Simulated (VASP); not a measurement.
# FeHO2 (Pmn2_1) in VASP: single point with PBE

Aim: the single point of FeHO2 with PBE.

All numbers are computed with VASP 6.6.1; they aren't measurements. Logs are shortened: lines on timing, memory, paths and dates and some standing lists are left out, and cuts for length are marked.

### 1 The structure

It takes space group Pmn2_1 (No. 31, orthorhombic). Conventional cell: a = 2.994 Å, b = 4.432 Å, c = 4.937 Å, α = 90.00°, β = 90.00°, γ = 90.00°. Fe (site symmetry m) is surrounded by 6 O at 1.91 to 2.14 Å. H (site symmetry m) has 1 O at 1.11 Å as nearest neighbours. Around O (site symmetry m) lie 1 H at 1.43 Å. Around O (site symmetry m) lie 1 H at 1.11 Å.

Measurements of this composition are mostly on another form, of space group No. 62.

### 2 Single point, PBE, collinear spin, typed start

File INCAR:

```
SYSTEM = FeHO2
PREC = Accurate
ENCUT = 520
EDIFF = 1E-6
ISMEAR = 0
SIGMA = 0.1
LREAL = .FALSE.
LASPH = .TRUE.
NELM = 150
ALGO = Normal
ISIF = 2
LWAVE = .FALSE.
LCHARG = .FALSE.
ISPIN = 2
MAGMOM = 4 4 0 0 0 0 0 0
LORBIT = 11
LMAXMIX = 4
GGA = PE
NBANDS = 35
```

File KPOINTS:

```
Automatic mesh
0
G
  6 4 4
  0 0 0
```

File POSCAR:

```
FeHO2
1.0
    2.9940000000      0.0000000000      0.0000000000
    0.0000000000      4.4320000000      0.0000000000
    0.0000000000      0.0000000000      4.9370000000
Fe H O
2 2 4
Direct
    0.0000000000      0.7100000000      0.0000000000
    0.5000000000      0.2900000000      0.5000000000
    0.0000000000      0.7800000000      0.4710000000
    0.5000000000      0.2200000000      0.9710000000
    0.0000000000      0.5250000000      0.6500000000
    0.5000000000      0.4750000000      0.1500000000
    0.0000000000      0.9930000000      0.3520000000
    0.5000000000      0.0070000000      0.8520000000
```

Potentials or basis: VASP PAW PBE potentials, release 64 (Fe, H, O).

On the command line:

```bash
cat potpaw_PBE.64/Fe/POTCAR potpaw_PBE.64/H/POTCAR potpaw_PBE.64/O/POTCAR > POTCAR
mpirun -np 1 vasp_std > vasp.out
```

OUTCAR:

```text
SYSTEM = FeHO2
   PREC = Accurate
   ENCUT = 520
   EDIFF = 1E-6
   ISMEAR = 0
   LREAL = .FALSE.
   LASPH = .TRUE.
   NELM = 150
   ISIF = 2
   ISPIN = 2
   LORBIT = 11
   GGA = PE

 ion  position               nearest neighbor table
   1  0.000  0.710  0.000-   5 1.91   6 1.97   6 1.97   8 2.12   8 2.12   7 2.14
   2  0.500  0.290  0.500-   6 1.91   5 1.97   5 1.97   7 2.12   7 2.12   8 2.14
   3  0.000  0.780  0.471-   7 1.11
   4  0.500  0.220  0.971-   8 1.11
   5  0.000  0.525  0.650-   1 1.91   2 1.97   2 1.97
   6  0.500  0.475  0.150-   2 1.91   1 1.97   1 1.97
   7  0.000  0.993  0.352-   3 1.11   2 2.12   2 2.12   1 2.14
   8  0.500  0.007  0.852-   4 1.11   1 2.12   1 2.12   2 2.14

  LATTYP: Found a simple orthorhombic cell.
 ALAT       =     2.9940000000
 B/A-ratio  =     1.4802939212
 C/A-ratio  =     1.6489645959

  Lattice vectors:

 A1 = (   2.9940000000,   0.0000000000,   0.0000000000)
 A2 = (   0.0000000000,   4.4320000000,   0.0000000000)
 A3 = (   0.0000000000,   0.0000000000,   4.9370000000)

Analysis of symmetry for initial positions (statically):
=====================================================================
 Subroutine PRICEL returns:
 Original cell was already a primitive cell.

 Routine SETGRP: Setting up the symmetry group for a
 simple orthorhombic supercell.

 Subroutine GETGRP returns: Found  4 space group operations
 (whereof  2 operations were pure point group operations)
 out of a pool of  8 trial point group operations.

The static configuration has the point symmetry C_1h.
 The point group associated with its full space group is C_2v.

Analysis of symmetry for dynamics (positions and initial velocities):
=====================================================================
 Subroutine PRICEL returns:
 Original cell was already a primitive cell.

 Routine SETGRP: Setting up the symmetry group for a
 simple orthorhombic supercell.

 Subroutine GETGRP returns: Found  4 space group operations
 (whereof  2 operations were pure point group operations)
 out of a pool of  8 trial point group operations.

The dynamic configuration has the point symmetry C_1h.
 The point group associated with its full space group is C_2v.

Analysis of structural, dynamic, and magnetic symmetry:
=====================================================================
 Subroutine PRICEL returns:
 Original cell was already a primitive cell.

 Routine SETGRP: Setting up the symmetry group for a
 simple orthorhombic supercell.

 Subroutine GETGRP returns: Found  4 space group operations
 (whereof  2 operations were pure point group operations)
 out of a pool of  8 trial point group operations.

The overall configuration has the point symmetry C_1h.
 The point group associated with its full space group is C_2v.

 Subroutine INISYM returns: Found  4 space group operations
 (whereof  2 operations are pure point group operations),
 and found     1 'primitive' translations

----------------------------------------------------------------------------------------

                                     Primitive cell

  volume of cell :      65.5111

  direct lattice vectors                    reciprocal lattice vectors
     2.994000000  0.000000000  0.000000000     0.334001336  0.000000000  0.000000000
     0.000000000  4.432000000  0.000000000     0.000000000  0.225631769  0.000000000
     0.000000000  0.000000000  4.937000000     0.000000000  0.000000000  0.202552157

  length of vectors
     2.994000000  4.432000000  4.937000000     0.334001336  0.225631769  0.202552157

  position of ions in fractional coordinates (direct lattice)
     0.000000000  0.710000000  0.000000000
     0.500000000  0.290000000  0.500000000
     0.000000000  0.780000000  0.471000000
     0.500000000  0.220000000  0.971000000
     0.000000000  0.525000000  0.650000000
     0.500000000  0.475000000  0.150000000
     0.000000000  0.993000000  0.352000000
     0.500000000  0.007000000  0.852000000

  ion indices of the primitive-cell ions
   primitive index   ion index
                 1           1
                 2           2
                 3           3
                 4           4
                 5           5
[... 62 lines left out ...]
   ions per type =               2   2   4
   NGX,Y,Z   is equivalent  to a cutoff of  13.33, 13.50, 13.47 a.u.
   NGXF,Y,Z  is equivalent  to a cutoff of  26.65, 27.01, 26.94 a.u.
 SYSTEM =  FeHO2
   PREC   = accura    normal or accurate (medium, high low for compatibility)
   ISTART =      0    job   : 0-new  1-cont  2-samecut
   ICHARG =      2    charge: 1-file 2-atom 10-const
   ISPIN  =      2    spin polarized calculation?
   LNONCOLLINEAR =      F non collinear calculations
   LSORBIT =      F    spin-orbit coupling
   LASPH  =      T    aspherical Exc in radial PAW
   ENCUT  =  520.0 eV  38.22 Ry    6.18 a.u.   5.57  8.24  9.18*2*pi/ulx,y,z
   NELM   =    150;   NELMIN=  2; NELMDL= -5     # of ELM steps
   EDIFF  = 0.1E-05   stopping-criterion for ELM
   LREAL  =      F    real-space projection
   EDIFFG = 0.1E-04   stopping-criterion for IOM
   NSW    =      0    number of steps for IOM
   IBRION =     -1    ionic relax: 0-MD 1-quasi-New 2-CG
   NFREE  =      0    steps in history (QN), initial steepest desc. (CG)
   ISIF   =      2    stress and relaxation
   ISYM   =      2    0-nonsym 1-usesym 2-fastsym
   POTIM  = 0.5000    time-step for ionic-motion
   TEBEG  =    0.0;   TEEND  =   0.0 temperature during run
   PSTRESS=    0.0 pullay stress
   NELECT =      42.0000    total number of electrons
   NUPDOWN=      -1.0000    fix difference up-down
   EMIN   =  10.00;   EMAX   =-10.00  energy-range for DOS
   EFERMI =   0.00;   METHOD = LEGACY
   ISMEAR =     0;   SIGMA  =   0.10  broadening in eV -4-tet -1-fermi 0-gaus
   EFERMI_NEDOS =   21; number of points for ismear=-14 and -15
   IALGO  =     38    algorithm
   IMIX   =      4    mixing-type and parameters
     AMIX     =   0.40;   BMIX     =  1.00
     AMIX_MAG =   1.60;   BMIX_MAG =  1.00
  volume/ion in A,a.u.               =       8.19        55.26
  Fermi-wavevector in a.u.,A,eV,Ry     =   1.411626  2.667587 27.112172  1.992688
  Thomas-Fermi vector in A             =   2.533458
   LORBIT       =     11    0 simple, 1 ext, 2 COOP (PROOUT), +10 PAW based schemes
   GGA     = PE    functional components
   LHFCALC =     F    Hartree Fock is set to
   AEXX    =    0.0000 exact exchange contribution
   IVDW    =     0    specifies the selected vdW correction
   LEPSILON=     F    determine dielectric tensor
   LRPA    =     F    only Hartree local field effects (RPA)
 spin polarized calculation
 Gauss-broadening in eV      SIGMA  =   0.10
  energy-cutoff  :      520.00
  volume of cell :       65.51
 maximum number of plane-waves:      1808
 NGX is ok and might be reduce to    24
   NGX = 11   NGY = 17   NGZ = 19

 number of electron      42.0000009 magnetization       6.7906015

 Free energy of the ion-electron system (eV)
  ---------------------------------------------------
  ext. energy  EPLUGINS =         0.00000000
  ---------------------------------------------------
  free energy    TOTEN  =       -51.11264225 eV

  energy without entropy =      -51.06831860  energy(sigma->0) =      -51.09048042

 E-fermi :   3.7374     XC(G=0): -11.3306

 val. band max:        3.7241664033   @ k =   0.1667   0.5000   0.0000
 cond. band min:       3.7430554717   @ k =   0.3333   0.2500   0.2500
 fundamental gap:      0.0188890684
 Fermi energy:         3.7373858084

 spin component 1

 k-point     1 :       0.0000    0.0000    0.0000
  band No.  band energies     occupation
      1     -16.7904      1.00000
      2     -15.4417      1.00000
      3     -14.7210      1.00000
      4     -14.6433      1.00000
      5      -5.0586      1.00000
      6      -3.3956      1.00000
[... 853 lines left out ...]
     32      15.3671      0.00000
     33      15.7289      0.00000

 [... further k-points ...]

 spin component 2

 k-point     1 :       0.0000    0.0000    0.0000
  band No.  band energies     occupation
      1     -16.5737      1.00000
      2     -15.2082      1.00000
      3     -14.5046      1.00000
      4     -14.4267      1.00000
      5      -4.6503      1.00000
      6      -2.8777      1.00000
[... 853 lines left out ...]
     32      15.7140      0.00000
     33      16.2628      0.00000

 [... further k-points ...]

 [bands above 33 left out]

------------------------ aborting loop because EDIFF is reached ----------------------------------------

  FORCE on cell =-STRESS in cart. coord.  units (eV):
  Direction    XX          YY          ZZ          XY          YZ          ZX
  --------------------------------------------------------------------------------------
  -------------------------------------------------------------------------------------
  Total       -2.0936187     -4.0926371     -0.3614900      0.0000000      0.0000000      0.0000000
  in kB      -51.2027743   -100.0919481     -8.8408119      0.0000000      0.0000000      0.0000000
  external PRESSURE =     -53.3785115 kB  Pullay stress =       0.0000000 kB

 VOLUME and BASIS-vectors are now :
 -----------------------------------------------------------------------------
  energy-cutoff  :      520.00
  volume of cell :       65.51
      direct lattice vectors                 reciprocal lattice vectors
     2.994000000  0.000000000  0.000000000     0.334001336  0.000000000  0.000000000
     0.000000000  4.432000000  0.000000000     0.000000000  0.225631769  0.000000000
     0.000000000  0.000000000  4.937000000     0.000000000  0.000000000  0.202552157

 POSITION                                       TOTAL-FORCE (eV/Angst)
 -----------------------------------------------------------------------------------
      0.00000      3.14672      0.00000         0.000000      1.983968     -0.110780
      1.49700      1.28528      2.46850         0.000000     -1.983968     -0.110780
      0.00000      3.45696      2.32533         0.000000      1.626297     -0.059720
      1.49700      0.97504      4.79383         0.000000     -1.626297     -0.059720
      0.00000      2.32680      3.20905         0.000000     -0.317352     -0.119987
      1.49700      2.10520      0.74055         0.000000      0.317352     -0.119987
      0.00000      4.40098      1.73782         0.000000     -1.073094      0.290488
      1.49700      0.03102      4.20632         0.000000      1.073094      0.290488
 -----------------------------------------------------------------------------------
    total drift:                                0.000000      0.000000      0.000694

  FREE ENERGIE OF THE ION-ELECTRON SYSTEM (eV)
  ---------------------------------------------------
  free  energy   TOTEN  =       -51.1126422497 eV

  energy  without entropy=      -51.0683185961  energy(sigma->0) =      -51.09048042

 total charge

# of ion       s       p       d       tot
------------------------------------------
    1        0.358   0.506   5.995   6.858
    2        0.358   0.506   5.995   6.858
    3        0.487   0.091   0.000   0.579
    4        0.487   0.091   0.000   0.579
    5        1.570   3.444   0.000   5.014
    6        1.570   3.444   0.000   5.014
    7        1.565   3.446   0.000   5.011
    8        1.565   3.446   0.000   5.011
--------------------------------------------------
tot          7.962  14.974  11.990  34.925

 magnetization (x)

# of ion       s       p       d       tot
------------------------------------------
    1        0.020   0.030   3.020   3.070
    2        0.020   0.030   3.020   3.070
    3        0.001   0.003   0.000   0.005
    4        0.001   0.003   0.000   0.005
    5        0.016   0.120   0.000   0.136
    6        0.016   0.120   0.000   0.136
    7        0.015   0.072   0.000   0.087
    8        0.015   0.072   0.000   0.087
--------------------------------------------------
tot          0.106   0.450   6.040   6.596
```

It took 4.2 min on 1 thread of Intel Xeon Platinum 8488C (Sapphire Rapids), shared host; peak memory 0.27 GiB.

Results:

- Free energy: -51.1126 eV
- Pressure: -5.3 GPa
- Largest force: 1.987 eV/Å
- Band gap on the k mesh: none (metal or under the smearing width)
- Net moment: 6.79 μB per cell
- Site moments: Fe +3.07; H +0.01; O +0.14, +0.09 μB
- Valence electrons inside the program's atomic spheres: Fe 6.86; H 0.58; O 5.01

Forces in eV/Å, atoms in the order of the input:
```
Fe   0.000  1.984 -0.111
Fe   0.000 -1.984 -0.111
H    0.000  1.626 -0.060
H    0.000 -1.626 -0.060
O    0.000 -0.317 -0.120
O    0.000  0.317 -0.120
O    0.000 -1.073  0.290
O    0.000  1.073  0.290
```

Caveat: semilocal functionals often make such compounds metallic where correlation or magnetic order opens a gap, which also shifts bond lengths; forces of over 1 eV/Å show positions far from the minimum, so gaps and moduli don't describe the material at rest.
